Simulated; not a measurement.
**What a change of settings does to a run on MnIr**

The cell comes from COD entry 1537920, which wasn't checked; take it as a given geometry. The listed cell was then made from it by scaling, straining or moving an atom.

First run: DFT, PBEsol, PAW with the program's default frozen-core files, scalar-relativistic.

Command: `dft run input.yaml --threads 1 --pin off --max-ram 3072MiB --backend cpu --events-out ev --progress --plain --runs-dir out` The run took 44 s on 1 thread of AMD EPYC 9R45 96-Core Processor (Zen 5), with other jobs on the host.

```yaml
crystal:
  lattice:
    - [2.7967306141, 0.0, 0.0]
    - [0.0, 2.7967306141, 0.0]
    - [0.0, 0.0, 3.7376654242]
  atoms:
    - { symbol: Mn, position: [0.5, 0.5, 0.5], spin: 4.0 }
    - { symbol: Ir, position: [0.0, 0.0, 0.0] }
magnetization:
  spin_polarized: true
kpoints:
  mp_grid: { grid: [12, 12, 9] }
scf:
  occupations: { method: fermi_dirac, width: 0.05 }
hamiltonian:
  xc: pbesol
  pseudopotentials: { kind: paw }
output:
  forces: true
  stress: true
  efg: { contact_densities: true }
relax:
  f_tol: 0.005
  max_steps: 80
  cell: {}
```

Result: converged; relaxed volume 12.440 Å³/atom; moment 1.08 μB; 87 SCF iterations in all.

Spin–orbit coupling is left out, though it moves levels of the heavy atoms by tenths of an eV or more.

The input is then changed:

```diff
@@ -14,5 +14,5 @@
   occupations: { method: fermi_dirac, width: 0.05 }
 hamiltonian:
-  xc: pbesol
+  xc: revpbe
   pseudopotentials: { kind: paw }
 output:
@@ -20,4 +20,8 @@
   stress: true
   efg: { contact_densities: true }
+  write_density: true
+  write_potential: true
+  elf: true
+  volumetric_format: npy
 relax:
   f_tol: 0.005
```

(1) What does the second run give?

Results:

(1) It converged; relaxed volume 13.919 Å³/atom; moment 3.05 μB; 59 SCF iterations in all.
